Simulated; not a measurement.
# SrZn2N2: a single-point run

Wanted: a converged single-point run for SrZn2N2, and a check of what comes out. The structure is shown as the input types it.

Program: an electronic-structure code. Level of theory: density functional or hybrid calculation with the settings of its input, plane waves (as first typed). These are calculated values, not measurements.

1 further run of the same task is left out (it didn't finish). Runs told in other sessions of the task aren't counted.

### 1 Starting point

Symmetry: P-3m1, No. 164, trigonal system. The conventional cell has a = 3.527 Å, b = 3.527 Å, c = 6.224 Å, α = 90.00°, β = 90.00°, γ = 120.00°. Sr (site symmetry -3m) has 6 N at 2.67 Å in its first shell of neighbours. Zn (site symmetry 3m) has 4 N at 2.12 to 2.19 Å in its first shell of neighbours. Around N (site symmetry 3m) lie 4 Zn at 2.12 to 2.19 Å and 3 Sr at 2.67 Å.

Coordinates:

```
CELL_PARAMETERS angstrom
3.52738 0.00000 0.00000
-1.76369 3.05480 0.00000
0.00000 0.00000 6.22432
ATOMIC_POSITIONS crystal
Sr 0.00000 0.00000 0.50000
Zn 0.66667 0.33333 0.12860
Zn 0.33333 0.66667 0.87140
N 0.66667 0.33333 0.77684
N 0.33333 0.66667 0.22316
```

### 2 The calculation

Input file input.yaml:

```yaml
crystal:
  lattice:
    - [3.5273792416, 0.0, 0.0]
    - [-1.7636896208, 3.054800032, 0.0]
    - [0.0, 0.0, 6.2243186014]
  atoms:
    - { symbol: Sr, position: [0.0, 0.0, 0.5] }
    - { symbol: Zn, position: [0.6666666667, 0.3333333333, 0.1286046673] }
    - { symbol: Zn, position: [0.3333333333, 0.6666666667, 0.8713953327] }
    - { symbol: "N", position: [0.6666666667, 0.3333333333, 0.7768429013] }
    - { symbol: "N", position: [0.3333333333, 0.6666666667, 0.2231570987] }
kpoints:
  mp_grid: { grid: [6, 6, 4] }
hamiltonian:
  xc: pbesol
scf:
  occupations: { method: fixed }
  n_extra_bands: 5
  max_iter: 51
output:
  forces: true
  stress: true
  eigenvalues: true
basis:
  ecutwfc: 120
```

Run with:

```bash
> dft run input.yaml --threads 4 --pin off --max-ram 4608MiB --backend cpu --events-out ev --progress --plain --runs-dir out
```

What happens when this is run?

This run ends as converged, with warnings (cutoff below recommended, metallic iterate). It gives a pressure of -34 GPa and a largest force of 3.8 eV/Å, which is large.

In the input, basis.ecutwfc is 120. The basis cutoff is far too low: the plane waves can't represent the orbitals near the cores. The potentials' recommended cutoff is 420 eV.

Run again and compare: delete basis.ecutwfc (the default then holds).

Run times: of two timed runs behind this (inputs of 5 atoms), the shorter took 0.76 s of wall time and the longer 1.7 s, on 4 threads of Arm Neoverse N1. Among them: PBEsol single point, 1.7 s. The hosts were shared, and the program was a development build.
